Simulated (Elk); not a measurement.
## TiRu: Kohn–Sham core eigenvalues

```
CELL_PARAMETERS angstrom
3.06957 0.00000 0.00000
0.00000 3.06957 0.00000
0.00000 0.00000 3.06957
ATOMIC_POSITIONS crystal
Ti 0.00000 0.00000 0.00000
Ru 0.50000 0.50000 0.50000
```

Atom numbers follow the list: Ti1, Ru2.

The conventional cell has a = 3.070 Å, b = 3.070 Å, c = 3.070 Å, α = 90.00°, β = 90.00°, γ = 90.00°. Around Ti (atom 1) lie 8 Ru at 2.66 Å. Ru (atom 2) is surrounded by 8 Ti at 2.66 Å.

Structure from Materials Project entry mp-592 (possibly hypothetical), not relaxed further.

Method: DFT, PBE, all-electron APW+lo, Dirac cores, scalar-relativistic bands (Elk 11.2.3 with local patches).

Settings: a Γ-centred 9×9×9 k mesh, Fermi–Dirac smearing of 0.0816 eV, R·Kmax = 8 on the mean sphere radius, lmax = 10, no spin polarisation; no run of a second program bears this one out, and levels, gaps and moments can depend on Elk's basis and start.

Levels are Kohn–Sham eigenvalues in eV below the Fermi level. Cores are solved by the Dirac equation on point nuclei, without Breit or QED terms; the bands are scalar-relativistic. These are initial-state values: measured binding energies are usually larger (except deep s levels of the heaviest atoms), while splittings and shifts carry over better.

Ti1 (sphere radius 2.22 bohr, 20.03 e inside): 1s 4862.5, 2s 531.50, 2p1/2 442.65, 2p3/2 436.87
Ru2 (sphere radius 2.40 bohr, 42.44 e inside): 1s 21922.9, 2s 3148.6, 2p1/2 2909.0, 2p3/2 2778.1, 3s 551.62, 3p1/2 458.70, 3p3/2 436.48, 3d3/2 272.07, 3d5/2 267.74

What are the spin–orbit splittings of the core shells of Ru2?

2p 130.9 eV, 3p 22.2 eV, 3d 4.3 eV.

Shifts from these values (positive: deeper below the Fermi level) under changes of the run:

```csv
change,Ti1 1s (eV),Ti1 2p3/2 (eV),Ru2 1s (eV),Ru2 3d5/2 (eV)
volume scaled by 0.96,-0.17,-0.16,-0.01,0.00
volume scaled by 1.02,+0.08,+0.08,+0.01,0.00
volume scaled by 0.98,-0.08,-0.08,-0.01,0.00
```

Cost: 4 timed runs behind this (inputs of 2 atoms) needed 22 to 58 s of wall time each, on one thread of Arm Neoverse N1 (where recorded). Launch command of the longest: `OMP_NUM_THREADS=1 elk`. Some hosts were shared with other jobs.
